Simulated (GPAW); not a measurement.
# Sm (P6_3/mmc) in GPAW: notebook, part 2 of 2

GPAW 26.7.0. Earlier steps stand in the parts before.

**3. Relaxation of cell and atoms, PBE, collinear spin, ferromagnetic start, target pressure 10 GPa, at which the enthalpy is minimised**

File run.py:

```python
from ase.filters import FrechetCellFilter
from ase.io import read, write
from ase.optimize import BFGS
from ase.units import GPa
from gpaw import GPAW, PW

atoms = read('Sm.cif')
atoms.set_initial_magnetic_moments([5.0, 5.0])

calc = GPAW(mode=PW(800),
            xc='PBE',
            kpts={'size': (5, 5, 3), 'gamma': True},
            occupations={'name': 'fermi-dirac', 'width': 0.05},
            nbands=34,
            convergence={'density': 1e-06, 'energy': 1e-06, 'eigenstates': 1e-10},
            maxiter=150,
            txt='gpaw.txt')
atoms.calc = calc
opt = BFGS(FrechetCellFilter(atoms, scalar_pressure=10 * GPa), trajectory='relax.traj', logfile='-')
done = opt.run(fmax=0.05, steps=60)
calc.write('gs.gpw')
write('result.traj', atoms)
print('Converged:', done)
print('Cell:', atoms.cell.cellpar().round(4))
print('Volume:', round(atoms.get_volume(), 4))
print(atoms.get_scaled_positions().round(5))
```

File Sm.cif:

```cif
data_Sm
_cell_length_a 3.64400000
_cell_length_b 3.64400000
_cell_length_c 5.87600000
_cell_angle_alpha 90.00000000
_cell_angle_beta 90.00000000
_cell_angle_gamma 120.00000000
_space_group_name_H-M_alt 'P6_3/mmc'
_space_group_name_Hall '-P 6c 2c'
_space_group_IT_number 194
loop_
_space_group_symop_operation_xyz
'x,y,z'
'-x,-y,-z'
'x-y,x,z+1/2'
'-x+y,-x,-z+1/2'
'-y,x-y,z'
'y,-x+y,-z'
'-x,-y,z+1/2'
'x,y,-z+1/2'
'-x+y,-x,z'
'x-y,x,-z'
'y,-x+y,z+1/2'
'-y,x-y,-z+1/2'
'-y,-x,-z+1/2'
'y,x,z+1/2'
'-x,-x+y,-z'
'x,x-y,z'
'-x+y,y,-z+1/2'
'x-y,-y,z+1/2'
'y,x,-z'
'-y,-x,z'
'x,x-y,-z+1/2'
'-x,-x+y,z+1/2'
'x-y,-y,-z'
'-x+y,y,z'
loop_
_atom_site_label
_atom_site_type_symbol
_atom_site_symmetry_multiplicity
_atom_site_Wyckoff_symbol
_atom_site_fract_x
_atom_site_fract_y
_atom_site_fract_z
_atom_site_occupancy
Sm1 Sm 2 c 0.6666666667 0.3333333333 0.7500000000 1
```

Potentials or basis: GPAW PAW data sets (gpaw-data 1.2.1), pw.

Run with:

```bash
OMP_NUM_THREADS=1 python run.py
```

It took 7.1 min on 1 thread of Arm Neoverse V1, shared host; peak memory 0.32 GiB.

The run converged. Its results:

```yaml
Free_energy: -15.4100 eV
Relaxed_volume: 27.51 Å³/atom
Relaxed_cell: a = 3.400 Å, b = 3.400 Å, c = 5.497 Å, α = 90.00°, β = 90.00°, γ = 120.00°
Space_group_after_relaxing_to_0.05_Å: P6_3/mmc (No. 194)
Energy_change_on_relaxing_the_enthalpy_is_what_falls: +225.8 meV/atom
Ionic_steps: 4
Pressure_after_relaxing: 10.0 GPa
Band_gap_on_the_k_mesh: none (metal or under the smearing width)
Net_moment: 12.55 μB per cell
Site_moments: Sm +5.57 μB
```

The path:
| step | energy change (eV) | largest force (eV/Å) | pressure (GPa) | volume (Å³) |
| --- | --- | --- | --- | --- |
| 1 | 0.0000 | 0.0000 | 2.83 | 67.57 |
| 2 | 0.0421 | 0.0000 | 3.69 | 65.42 |
| 3 | 0.5019 | 0.0000 | 10.64 | 54.24 |
| 4 | 0.4517 | 0.0000 | 9.98 | 55.03 |

Final structure:
```
Sm
1.0
     3.39988    0.00000    0.00000
    -1.69994    2.94438    0.00000
     0.00000    0.00000    5.49713
Sm
2
Cartesian
  1.6999 0.9815 4.1228
  0.0000 1.9629 1.3743
```

Levels at points of the mesh, in eV from the Fermi level:
Spin up:
```tsv
k point	band 20	band 21	band 22	band 23	band 24	band 25	band 26	band 27
(0.00, 0.00, 0.00)	-0.20	-0.04	-0.04	0.08	0.10	2.05	2.05	2.12
```
Spin down:
```csv
k point,band 7,band 8,band 9,band 10,band 11,band 12,band 13,band 14
"(0.00, 0.00, 0.00)",-16.52,-16.50,-3.29,-1.12,2.68,2.91,2.91,3.15
```

Caveat: the k mesh is coarse (spacing up to 0.40 Å⁻¹), so the values aren't converged; one-centre terms of the f shell are cut off; the magnetic or orbital state may not be the lowest; each step starts from the last one's moments, so a moment once lost doesn't come back; the real-space grid changes only in steps as the cell moves; the volume moved by over 15 % at a fixed basis, so the end points are rough; spin-orbit coupling is left out, which moves the levels of the heavy elements. The state reached can hang on the start; a lower one may exist.

**4. Single point, PBE, collinear spin, ferromagnetic start**

File run.py:

```python
from ase.dft.bandgap import bandgap
from ase.io import read, write
from ase.units import GPa
from gpaw import GPAW, PW

atoms = read('POSCAR')
atoms.set_initial_magnetic_moments([5.0, 5.0])

calc = GPAW(mode=PW(400),
            xc='PBE',
            kpts={'size': (5, 5, 3), 'gamma': True},
            occupations={'name': 'fermi-dirac', 'width': 0.05},
            nbands=34,
            convergence={'density': 1e-05, 'energy': 1e-05},
            maxiter=100,
            txt='gpaw.txt')
atoms.calc = calc
energy = atoms.get_potential_energy()
forces = atoms.get_forces()
stress = atoms.get_stress()
calc.write('gs.gpw')
write('result.traj', atoms)
print(f'Energy: {energy:.6f} eV')
print('Forces (eV/A):')
print(forces.round(4))
print('Stress (GPa):', (stress / GPa).round(3))
print('Moments:', calc.get_magnetic_moments().round(3))
print('Fermi level:', round(calc.get_fermi_level(), 4), 'eV')
print(f'Gap: {bandgap(calc)[0]:.4f} eV, direct: {bandgap(calc, direct=True)[0]:.4f} eV')
```

File POSCAR:

```
Sm
1.0
    3.6440000000      0.0000000000      0.0000000000
   -1.8220000000      3.1557965714      0.0000000000
    0.0000000000      0.0000000000      5.8760000000
Sm
2
Direct
    0.6666666667      0.3333333333      0.7500000000
    0.3333333333      0.6666666667      0.2500000000
```

Potentials or basis: GPAW PAW data sets (gpaw-data 1.2.1), pw.

Run with:

```bash
OMP_NUM_THREADS=1 python run.py
```

gpaw.txt:

```text
__  _  _
 | _ |_)|_||  |
 |__||  | ||/\| - 26.7.0

Input parameters:
  mode=PW(ecut=400.0),
  convergence={'density': 1e-05, 'energy': 1e-05},
  kpts=MonkhorstPack(size=(5, 5, 3), gamma=True),
  maxiter=100,
  nbands=34,
  occupations=Occupations(name='fermi-dirac', width=0.05),
  xc=XC(name='PBE')

Diagonalizing LCAO Hamiltonian
Converting LCAO to pw mode

           Sm

        Sm

Atoms  # Å, Bohr magnetons
|   | symbol |         x |        y |        z |    initial magnetic moments |
|---|--------|-----------|----------|----------|-----------------------------|
| 0 |     Sm |  1.822000 | 1.051932 | 4.407000 | ( 0.0000,  0.0000,  5.0000) |
| 1 |     Sm | -0.000000 | 2.103864 | 1.469000 | ( 0.0000,  0.0000,  5.0000) |

Unit cell  # Å
| periodic |         x |        y |        z |  lengths |     angles |
[... 171 lines left out ...]
Total magnetic moment: (0.000000, 0.000000, 12.799454)

Local magnetic moments
|        x |        y |        z |
|----------|----------|----------|
| 0.000000 | 0.000000 | 5.602209 |  # Sm   0
| 0.000000 | 0.000000 | 5.602209 |  # Sm   1

Fermi level: 8.777
Eigenvalues  # (at kpt = [0.000, 0.000, 0.000])
| band index |      eig [eV] | occ [0-1] |      eig [eV] | occ [0-1] |
|------------|---------------|-----------|---------------|-----------|
|          0 |       -31.173 |     1.000 |       -28.493 |     1.000 |
|        ... |               |           |               |           |
|          8 |         4.320 |     1.000 |         5.422 |     1.000 |
|          9 |         6.715 |     1.000 |         7.857 |     1.000 |
|         10 |         8.363 |     1.000 |        11.358 |     0.000 |
|         11 |         8.403 |     0.999 |        11.566 |     0.000 |
|         12 |         8.465 |     0.998 |        11.621 |     0.000 |
|         13 |         8.560 |     0.987 |        11.621 |     0.000 |
[... 8 lines left out ...]
|         22 |         8.825 |     0.277 |        12.404 |     0.000 |
|         23 |         8.836 |     0.236 |        12.842 |     0.000 |
|        ... |               |           |               |           |
|         33 |        14.356 |     0.000 |        15.687 |     0.000 |

No gap
No difference between direct/indirect transitions

Forces  # eV/Ang
|        x |        y |        z |
|----------|----------|----------|
|  0.00000 |  0.00000 | -0.00011 |  # Sm   0
| -0.00000 | -0.00000 |  0.00011 |  # Sm   1

Stress tensor  # eV/Ang^3
|         x |         y |         z |
|-----------|-----------|-----------|
| -0.004618 |  0.000000 |  0.000000 |
| -0.000000 | -0.004618 | -0.000000 |
|  0.000000 | -0.000000 | -0.006155 |

# Writing to gs.gpw (mode='')
```

Wall time 52 s (1 thread of Arm Neoverse V1, shared host); peak memory 0.18 GiB.

The run converged, but some of its settings lie outside the range that counts as converged, so its numbers aren't taken as properties of the crystal.

What came out:

```
Free energy            : -15.6480 eV
Pressure               : 0.8 GPa
Band gap on the k mesh : none (metal or under the smearing width)
Net moment             : 12.80 μB per cell
Site moments           : Sm +5.60 μB
```

Caveat: the k mesh is coarse (spacing up to 0.40 Å⁻¹), so the values aren't converged; the cutoff is short for stress and forces, so pressures can be off by a GPa or more; one-centre terms of the f shell are cut off; the magnetic or orbital state may not be the lowest; spin-orbit coupling is left out, which moves the levels of the heavy elements.
